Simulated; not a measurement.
**BeSiP2: input, output and frames of a trajectory**

The calculation used an electronic-structure code, DFT PBEsol, scalar-relativistic, plane waves, PAW. Settings: plane waves to 420 eV, k-mesh 2×2×2 (shifted by 0.5, 0.5, 0.5 steps), Fermi–Dirac smearing 0.039 eV. The mesh is coarse. No spin polarisation.

16 atoms, starting at 1.01 times the perfect crystal's volume (space group I-42d, the cell as given, not relaxed at this level); Langevin thermostat at 450 K (friction 0.02 fs⁻¹), fixed cell; 35 steps of 3 fs. The run is short and not equilibrated. The time step is on the long side.

Self-consistency was reached.

Command:
```bash
dft run input.yaml --threads 4 --pin off --max-ram 5120MiB --backend cpu --events-out ev --progress --plain --runs-dir out
```

Input:
```yaml
crystal:
  lattice:
    - [2.5644729896, 2.5644729896, -5.1128994446]
    - [2.5644729896, 2.5644729896, 5.1128994446]
    - [5.1289459792, -5.1289459792, 0.0]
  atoms:
    - { symbol: Be, position: [0.0, 0.0, 0.0] }
    - { symbol: Be, position: [0.5, 0.5, 0.5] }
    - { symbol: Be, position: [0.0, 0.5, 0.75] }
    - { symbol: Be, position: [0.5, 0.0, 0.25] }
    - { symbol: Si, position: [0.5, 0.5, 0.0] }
    - { symbol: Si, position: [0.0, 0.0, 0.5] }
    - { symbol: Si, position: [0.0, 0.5, 0.25] }
    - { symbol: Si, position: [0.5, 0.0, 0.75] }
    - { symbol: P, position: [0.618728245, 0.368728245, 0.256271755] }
    - { symbol: P, position: [0.118728245, 0.868728245, 0.756271755] }
    - { symbol: P, position: [0.118728245, 0.368728245, 0.993728245] }
    - { symbol: P, position: [0.618728245, 0.868728245, 0.493728245] }
    - { symbol: P, position: [0.631271755, 0.881271755, 0.006271755] }
    - { symbol: P, position: [0.131271755, 0.381271755, 0.506271755] }
    - { symbol: P, position: [0.631271755, 0.381271755, 0.743728245] }
    - { symbol: P, position: [0.131271755, 0.881271755, 0.243728245] }
basis:
  ecutwfc: 420
kpoints:
  mp_grid: { grid: [2, 2, 2], shift: [0.5, 0.5, 0.5] }
hamiltonian:
  xc: pbesol
scf:
  occupations: { method: fermi_dirac, width: 0.0388 }
  lower_state_search: "off"
  convergence: { dr2_threshold: 1.0e-07 }
output:
  forces: true
  stress: true
md:
  timestep: 3.0
  n_steps: 35
  ensemble: nvt_langevin
  temperature: 450.0
  initial_velocities: maxwell_boltzmann
  seed: 36970
  friction: 0.02
```

Output (its end):
```
...
md step    35: t =   105.00 fs T =   371.1 K  F+E_penalty+E_count = -8772.99394338 eV  E_kin = 0.767568 eV  P_inst = -1.4702 GPa (6 SCF iters)
SCF converged after 6 iterations
Free energy (F): -8772.993943 eV
Harris-Foulkes:  -8772.993943 eV  (|F-HF|=1.01e-8)
Internal energy: -8772.993943 eV  (E = F + TS)
E sigma→0 (E₀):  -8772.993943 eV
Fermi energy:    6.872153 eV
--- Per-component energies (eV) ---
  E_band       = 62.258680
  E_kinetic    = 806.310208
  E_local      = -634.049293  (includes V_loc(G=0)·N_el)
  E_nonlocal   = 393.966046
  E_hartree    = 164.847828
  E_xc         = -786.077355
  E_vxc        = -757.224323  (∫ρ·V_xc dr)
  E_paw        = -6657.714872  (= ΣΔE_a)
  E_vpaw       = -76.439832  (= ΣTr[D̂ρ^β])
  E_aug_tail   = 0.000046  (compensation charges beyond the density's cutoff)
  E_ewald      = -2060.809688
  E_core_change = 0.533137  (= ΣΔE_core)
  E_smearing   = -0.000000  (= −TS)
  E_closure    = -0.000000  (closes the sum)
  Σ components = -8772.993943   (vs F -8772.993943, Δ=0.00e0)
--- Forces (eV/Å), atoms counted from 1 ---
  atom   1  Be    -0.02295387     0.28456011     0.74289944
  atom   2  Be     0.35025478    -0.75049771    -0.58913701
  atom   3  Be     0.13343896    -0.05765399    -0.29480568
  atom   4  Be     0.17522188     0.93932699     0.02632724
  atom   5  Si     0.14507748    -1.20099575     0.81961092
  atom   6  Si     0.10560837     0.67667174    -0.37378344
  atom   7  Si     0.10503686    -1.92958556    -0.00721146
  atom   8  Si     0.31205046     0.12956277     0.70722459
  atom   9  P      0.12059610     0.60515274    -0.33670186
  atom  10  P      0.33049516     1.13187376     0.06868237
  atom  11  P     -0.99754376     0.02588400    -0.94380729
  atom  12  P      0.57888087     0.02014058     0.45905905
  atom  13  P     -0.35523156    -0.29645500    -0.48038214
  atom  14  P      0.07264503    -0.32358012     0.77158470
  atom  15  P     -1.76934520     1.14399887    -1.16376464
  atom  16  P      0.71577159    -0.39841464     0.59420545
  max |Σ_I F_I| component: 1.12e-5 eV/Å
--- Stress (GPa, compression-positive) ---
       -1.671338       0.589958       0.793829
        0.589958      -2.301628      -0.462336
        0.793830      -0.462335      -1.352102
  P = ⅓ Tr σ = -1.7750 GPa (-17.750 kbar)
--- MD trajectory: 35 steps, t = 0.0 → 105.0 fs ---
  final state: T = 371.1 K   F+E_penalty+E_count = -8772.99394338 eV   E_kin = 0.767568 eV
```

Frames along the run (Å, eV/Å; dE is the potential energy from the first frame):

```xyz
16
Lattice="2.564 2.564 -5.113 2.564 2.564 5.113 5.129 -5.129 0.000" Properties=species:S:1:pos:R:3:forces:R:3 pbc="T T T" time_fs=0.00 dE_eV=0.0000 T_K=422
Be    0.000    0.000    0.000    0.000    0.000    0.009
Be    5.129    0.000    0.000    0.000    0.000    0.009
Be    5.129   -2.564    2.556    0.000    0.000    0.009
Be    2.564    0.000   -2.556    0.000    0.000    0.009
Si    2.564    2.564    0.000    0.000    0.000   -0.054
Si    2.564   -2.564    0.000    0.000    0.000   -0.054
Si    2.564    0.000    2.556    0.000    0.000   -0.054
Si    5.129   -2.564   -2.556    0.000    0.000   -0.054
P     3.847    1.218   -1.278    0.000   -0.157    0.023
P     6.411   -1.347    3.835    0.000   -0.157    0.023
P     6.347   -3.847    1.278   -0.157    0.000    0.023
P     6.347    1.282    1.278   -0.157    0.000    0.023
P     3.911    3.847    1.278    0.157    0.000    0.023
P     3.911   -1.282    1.278    0.157    0.000    0.023
P     6.411   -1.218   -1.278    0.000    0.157    0.023
P     3.847    1.347    3.835    0.000    0.157    0.023
16
Lattice="2.564 2.564 -5.113 2.564 2.564 5.113 5.129 -5.129 0.000" Properties=species:S:1:pos:R:3:forces:R:3 pbc="T T T" time_fs=9.00 dE_eV=0.3006 T_K=369
Be    0.033    0.048   -0.007   -0.215   -0.390   -0.094
Be    5.210   -0.132    0.104   -0.422    1.014   -0.523
Be    5.033   -2.555    2.586    0.881    0.152   -0.261
Be    2.597   -0.065   -2.586    0.035    0.532    0.222
Si    2.583    2.576   -0.022    0.197    0.404   -0.108
Si    2.518   -2.536    0.003    0.369   -0.132   -0.220
Si    2.571   -0.008    2.533   -0.505    0.409   -0.147
Si    5.124   -2.589   -2.558    0.420    0.146    0.582
P     3.871    1.231   -1.272    0.188   -0.719    0.077
P     6.384   -1.341    3.879   -0.043   -0.065   -0.454
P     6.342   -3.795    1.218   -0.069   -0.273    0.892
P     6.383    1.253    1.289   -0.439    0.026   -0.133
P     3.939    3.847    1.295    0.212   -0.092   -0.187
P     3.904   -1.287    1.285   -0.158   -0.270    0.019
P     6.424   -1.165   -1.263   -0.315   -0.991   -0.141
P     3.848    1.352    3.778   -0.137    0.250    0.476
16
Lattice="2.564 2.564 -5.113 2.564 2.564 5.113 5.129 -5.129 0.000" Properties=species:S:1:pos:R:3:forces:R:3 pbc="T T T" time_fs=15.00 dE_eV=0.6065 T_K=327
Be    0.051    0.077   -0.027   -0.248   -0.510    0.004
Be    5.266   -0.156    0.185   -0.726    0.926   -0.908
Be    5.013   -2.566    2.582    1.097    0.383   -0.264
Be    2.635   -0.075   -2.566   -0.077    0.622   -0.038
Si    2.592    2.604   -0.040    0.358    0.324   -0.255
Si    2.492   -2.510    0.005    0.407   -0.277   -0.169
Si    2.568    0.003    2.521   -0.682    0.349   -0.257
Si    5.112   -2.613   -2.555    0.764    0.330    0.842
P     3.884    1.222   -1.276    0.257   -0.442    0.260
P     6.368   -1.320    3.916   -0.096   -0.235   -0.817
P     6.351   -3.752    1.188   -0.151   -0.585    1.149
P     6.393    1.229    1.302   -0.366    0.512   -0.119
P     3.947    3.847    1.292    0.390   -0.061   -0.098
P     3.895   -1.289    1.289   -0.221   -0.243    0.042
P     6.422   -1.130   -1.254   -0.474   -1.435   -0.249
P     3.854    1.359    3.736   -0.232    0.341    0.878
16
Lattice="2.564 2.564 -5.113 2.564 2.564 5.113 5.129 -5.129 0.000" Properties=species:S:1:pos:R:3:forces:R:3 pbc="T T T" time_fs=24.00 dE_eV=0.8318 T_K=284
Be    0.056    0.080   -0.058   -0.138   -0.335    0.219
Be    5.296   -0.124    0.281   -1.128    0.089   -1.689
Be    5.081   -2.591    2.571    0.341    0.466   -0.034
Be    2.665   -0.054   -2.575   -0.259    0.394    0.055
Si    2.623    2.642   -0.072    0.396   -0.062   -0.073
Si    2.465   -2.492    0.020    0.319   -0.359   -0.264
Si    2.561    0.038    2.509   -1.023   -0.254   -0.346
Si    5.099   -2.636   -2.536    1.020    0.317    0.979
P     3.898    1.183   -1.272    0.429    0.286    0.310
P     6.334   -1.313    3.952    0.131   -0.329   -1.105
P     6.360   -3.704    1.158   -0.029   -0.930    1.074
P     6.398    1.207    1.324   -0.033    1.201    0.091
P     3.983    3.862    1.300    0.151   -0.060   -0.198
P     3.870   -1.298    1.295    0.107   -0.086    0.234
P     6.402   -1.130   -1.239   -0.284   -0.979   -0.441
P     3.851    1.356    3.700    0.000    0.641    1.188
16
Lattice="2.564 2.564 -5.113 2.564 2.564 5.113 5.129 -5.129 0.000" Properties=species:S:1:pos:R:3:forces:R:3 pbc="T T T" time_fs=33.00 dE_eV=0.8885 T_K=270
Be    0.055   -0.001   -0.102   -0.305    0.617    0.634
Be    5.263   -0.100    0.269   -1.021   -0.108   -1.645
Be    5.183   -2.605    2.575   -0.694    0.495    0.093
Be    2.663   -0.035   -2.582   -0.282    0.097   -0.003
Si    2.638    2.686   -0.101    0.476   -0.877    0.458
Si    2.459   -2.483    0.029   -0.081   -0.428   -0.346
Si    2.541    0.048    2.496   -0.881   -0.471   -0.299
Si    5.111   -2.645   -2.495    0.648    0.244    0.485
P     3.906    1.143   -1.270    0.352    0.869    0.360
P     6.282   -1.305    3.962    0.882   -0.552   -1.133
P     6.351   -3.673    1.159    0.308   -1.296    0.441
P     6.418    1.196    1.318   -0.190    1.061    0.347
P     3.998    3.887    1.301   -0.019   -0.305   -0.200
P     3.844   -1.327    1.284    0.658    0.363    0.628
P     6.388   -1.168   -1.249   -0.073   -0.076   -0.534
P     3.836    1.361    3.712    0.222    0.369    0.712
16
Lattice="2.564 2.564 -5.113 2.564 2.564 5.113 5.129 -5.129 0.000" Properties=species:S:1:pos:R:3:forces:R:3 pbc="T T T" time_fs=39.00 dE_eV=0.8881 T_K=232
Be    0.060   -0.063   -0.115   -0.548    1.352    0.805
Be    5.229   -0.070    0.183   -0.789    0.010   -0.929
Be    5.192   -2.588    2.573   -0.874    0.349    0.109
Be    2.682   -0.046   -2.585   -0.469    0.229    0.065
Si    2.642    2.698   -0.099    0.485   -0.973    0.595
Si    2.459   -2.489    0.037   -0.306   -0.034   -0.216
Si    2.533    0.041    2.485   -0.631   -0.331   -0.052
Si    5.132   -2.660   -2.476    0.015    0.340    0.166
P     3.916    1.136   -1.259    0.142    1.001    0.163
P     6.243   -1.293    3.970    1.529   -0.891   -1.292
P     6.358   -3.669    1.176    0.226   -1.324    0.178
P     6.424    1.205    1.316   -0.305    0.393    0.284
P     4.008    3.917    1.300   -0.030   -0.792   -0.127
P     3.844   -1.329    1.287    0.818    0.524    0.413
P     6.370   -1.189   -1.264    0.286    0.195   -0.444
P     3.826    1.369    3.726    0.451   -0.046    0.283
16
Lattice="2.564 2.564 -5.113 2.564 2.564 5.113 5.129 -5.129 0.000" Properties=species:S:1:pos:R:3:forces:R:3 pbc="T T T" time_fs=48.00 dE_eV=0.8014 T_K=321
Be    0.037   -0.053   -0.083   -0.321    1.368    0.427
Be    5.119   -0.017    0.009    0.314   -0.236    0.635
Be    5.165   -2.563    2.532   -0.777    0.177    0.415
Be    2.679   -0.071   -2.596   -0.600    0.524    0.318
Si    2.663    2.692   -0.081    0.098   -0.745    0.653
Si    2.467   -2.493    0.039   -0.573   -0.004    0.177
Si    2.503    0.034    2.461    0.000   -0.254    0.560
Si    5.139   -2.687   -2.436   -0.464    0.496   -0.555
P     3.924    1.145   -1.248   -0.658    1.172   -0.647
P     6.216   -1.298    3.963    1.673   -1.097   -1.192
P     6.357   -3.691    1.216    0.200   -0.857   -0.410
P     6.401    1.208    1.325   -0.187   -0.286   -0.230
P     4.020    3.952    1.301   -0.255   -1.273    0.123
P     3.851   -1.322    1.295    0.659    0.707   -0.197
P     6.358   -1.213   -1.290    0.640    0.339   -0.088
P     3.812    1.362    3.752    0.251   -0.031    0.011
16
Lattice="2.564 2.564 -5.113 2.564 2.564 5.113 5.129 -5.129 0.000" Properties=species:S:1:pos:R:3:forces:R:3 pbc="T T T" time_fs=57.00 dE_eV=0.7813 T_K=487
Be   -0.009    0.059   -0.015    0.111    0.400   -0.184
Be    5.039    0.020   -0.086    1.276   -0.831    1.456
Be    5.045   -2.557    2.503    0.088   -0.072    0.409
Be    2.612   -0.113   -2.553    0.052    0.676   -0.105
Si    2.694    2.670   -0.034   -0.345   -0.218    0.405
Si    2.474   -2.519    0.021   -0.484    0.082    0.396
Si    2.464    0.016    2.452    0.747   -0.112    0.828
Si    5.109   -2.711   -2.378    0.042    0.816   -1.702
P     3.925    1.174   -1.257   -1.482    1.073   -1.105
P     6.217   -1.326    3.918    0.905   -1.140   -0.545
P     6.347   -3.729    1.244   -0.035    0.067   -0.536
P     6.379    1.203    1.295   -0.209   -0.362    0.202
P     4.053    3.954    1.330   -0.805   -1.199    0.366
P     3.859   -1.298    1.275    0.100    0.699   -0.556
P     6.356   -1.219   -1.306    0.526    0.092    0.490
P     3.803    1.355    3.779   -0.487    0.027    0.181
16
Lattice="2.564 2.564 -5.113 2.564 2.564 5.113 5.129 -5.129 0.000" Properties=species:S:1:pos:R:3:forces:R:3 pbc="T T T" time_fs=66.00 dE_eV=0.8506 T_K=411
Be   -0.006    0.205    0.019   -0.128   -0.993   -0.309
Be    5.089   -0.058   -0.087    0.319    0.380    0.848
Be    4.936   -2.540    2.514    0.759   -0.307    0.244
Be    2.550   -0.088   -2.533    0.564    0.203   -0.210
Si    2.737    2.643    0.016   -0.855    0.296    0.068
Si    2.463   -2.540   -0.004    0.225    0.006    0.734
Si    2.431   -0.009    2.463    1.194    0.740    0.485
Si    5.098   -2.714   -2.357    0.136    0.750   -2.230
P     3.910    1.221   -1.296   -1.031   -0.526    0.132
P     6.230   -1.366    3.869    0.194   -0.701    0.116
P     6.336   -3.730    1.251    0.174    0.615   -0.087
P     6.357    1.182    1.268   -0.113   -0.086    0.601
P     4.076    3.933    1.376   -0.884   -0.395   -0.126
P     3.877   -1.241    1.282   -0.600   -0.037   -0.968
P     6.335   -1.229   -1.304    1.011   -0.304    0.756
P     3.802    1.337    3.812   -0.967    0.358   -0.053
16
Lattice="2.564 2.564 -5.113 2.564 2.564 5.113 5.129 -5.129 0.000" Properties=species:S:1:pos:R:3:forces:R:3 pbc="T T T" time_fs=72.00 dE_eV=1.0949 T_K=345
Be    0.004    0.257    0.002   -0.208   -1.520   -0.215
Be    5.149   -0.101   -0.073   -0.387    0.909    0.558
Be    4.887   -2.535    2.527    0.868   -0.263    0.026
Be    2.524   -0.045   -2.557    0.816   -0.487    0.276
Si    2.757    2.638    0.064   -1.056    0.183   -0.404
Si    2.449   -2.550   -0.022    0.713   -0.253    0.897
Si    2.411   -0.024    2.473    1.460    1.488    0.043
Si    5.102   -2.703   -2.371   -0.182    0.397   -2.038
P     3.900    1.247   -1.326   -1.019   -1.328    1.013
P     6.240   -1.400    3.846   -0.019   -0.182    0.230
P     6.323   -3.723    1.247    0.341    0.664    0.237
P     6.341    1.162    1.258    0.078    0.249    0.679
P     4.080    3.913    1.405   -0.903    0.388   -0.636
P     3.868   -1.202    1.270   -0.667   -0.591   -0.876
P     6.332   -1.253   -1.293    1.340   -0.319    0.714
P     3.807    1.326    3.831   -1.175    0.663   -0.505
16
Lattice="2.564 2.564 -5.113 2.564 2.564 5.113 5.129 -5.129 0.000" Properties=species:S:1:pos:R:3:forces:R:3 pbc="T T T" time_fs=81.00 dE_eV=1.1694 T_K=279
Be    0.017    0.260   -0.008   -0.164   -1.512   -0.152
Be    5.196   -0.144   -0.021   -0.948    1.203    0.198
Be    4.851   -2.545    2.523    0.754    0.049   -0.112
Be    2.558   -0.009   -2.541    0.367   -0.807    0.203
Si    2.756    2.637    0.103   -0.987    0.024   -0.938
Si    2.424   -2.582   -0.033    1.212   -0.263    0.761
Si    2.401   -0.018    2.479    0.972    1.814    0.291
Si    5.097   -2.682   -2.430   -0.424    0.230   -0.983
P     3.870    1.235   -1.340   -0.455   -1.046    1.416
P     6.246   -1.454    3.818    0.069    0.575    0.249
P     6.322   -3.689    1.245    0.109    0.223    0.399
P     6.315    1.146    1.249    0.258    0.593    0.856
P     4.060    3.914    1.413   -0.412    0.458   -0.751
P     3.820   -1.137    1.263   -0.285   -1.653   -0.845
P     6.341   -1.258   -1.254    1.173   -0.697    0.101
P     3.815    1.317    3.840   -1.240    0.811   -0.694
16
Lattice="2.564 2.564 -5.113 2.564 2.564 5.113 5.129 -5.129 0.000" Properties=species:S:1:pos:R:3:forces:R:3 pbc="T T T" time_fs=90.00 dE_eV=0.8010 T_K=404
Be    0.014    0.169    0.007    0.078   -0.713   -0.027
Be    5.147   -0.097    0.036   -0.504    0.530   -0.663
Be    4.853   -2.563    2.502    0.519    0.263    0.061
Be    2.587   -0.072   -2.527   -0.229   -0.184    0.015
Si    2.733    2.643    0.089   -0.494   -0.153   -0.836
Si    2.420   -2.624   -0.013    1.104    0.153    0.170
Si    2.425    0.034    2.494   -0.054    0.943    0.783
Si    5.083   -2.665   -2.487   -0.218    0.096    0.098
P     3.824    1.202   -1.332    0.336   -0.101    0.964
P     6.248   -1.502    3.815    0.269    0.996    0.173
P     6.346   -3.646    1.260   -0.507   -0.524    0.126
P     6.281    1.159    1.265    0.421    0.504    0.858
P     4.053    3.917    1.395   -0.176   -0.088   -0.461
P     3.761   -1.114    1.247    0.148   -2.098   -0.604
P     6.381   -1.278   -1.202   -0.008   -0.175   -0.395
P     3.798    1.308    3.841   -0.684    0.548   -0.261
16
Lattice="2.564 2.564 -5.113 2.564 2.564 5.113 5.129 -5.129 0.000" Properties=species:S:1:pos:R:3:forces:R:3 pbc="T T T" time_fs=96.00 dE_eV=0.7214 T_K=415
Be    0.003    0.090   -0.006    0.246   -0.022    0.216
Be    5.106   -0.029    0.054   -0.286   -0.258   -1.053
Be    4.862   -2.558    2.508    0.431    0.173   -0.002
Be    2.577   -0.120   -2.523   -0.293    0.363    0.047
Si    2.723    2.660    0.060   -0.179   -0.661   -0.431
Si    2.434   -2.646   -0.007    0.719    0.423   -0.102
Si    2.437    0.086    2.515   -0.180   -0.134    0.437
Si    5.066   -2.663   -2.529    0.028    0.088    0.591
P     3.813    1.183   -1.334    0.448    0.380    0.758
P     6.254   -1.521    3.811    0.308    1.101    0.140
P     6.364   -3.632    1.277   -0.829   -0.616   -0.278
P     6.252    1.176    1.274    0.695    0.457    0.729
P     4.053    3.916    1.386   -0.240   -0.375   -0.408
P     3.740   -1.144    1.232    0.181   -1.505   -0.163
P     6.415   -1.302   -1.196   -0.933    0.454   -0.625
P     3.779    1.324    3.839   -0.115    0.132    0.144
16
Lattice="2.564 2.564 -5.113 2.564 2.564 5.113 5.129 -5.129 0.000" Properties=species:S:1:pos:R:3:forces:R:3 pbc="T T T" time_fs=105.00 dE_eV=0.8687 T_K=371
Be    0.020    0.052   -0.037   -0.023    0.285    0.743
Be    5.035    0.026    0.033    0.350   -0.750   -0.589
Be    4.909   -2.555    2.538    0.133   -0.058   -0.295
Be    2.511   -0.156   -2.510    0.175    0.939    0.026
Si    2.702    2.669   -0.010    0.145   -1.201    0.820
Si    2.455   -2.675   -0.006    0.106    0.677   -0.374
Si    2.429    0.157    2.528    0.105   -1.930   -0.007
Si    5.043   -2.667   -2.564    0.312    0.130    0.707
P     3.816    1.176   -1.288    0.121    0.605   -0.337
P     6.272   -1.531    3.815    0.330    1.132    0.069
P     6.362   -3.661    1.287   -0.998    0.026   -0.944
P     6.228    1.209    1.287    0.579    0.020    0.459
P     4.038    3.895    1.365   -0.355   -0.296   -0.480
P     3.736   -1.219    1.192    0.073   -0.324    0.772
P     6.436   -1.330   -1.199   -1.769    1.144   -1.164
P     3.736    1.346    3.832    0.716   -0.398    0.594
```

Wall-clock times with 16 atoms in the input: PBEsol single point, 3.2 s; PBEsol dynamics run, 70 s. They ran on 4 threads (processor not recorded). Each time covers all that its run computed. The program was a development build.
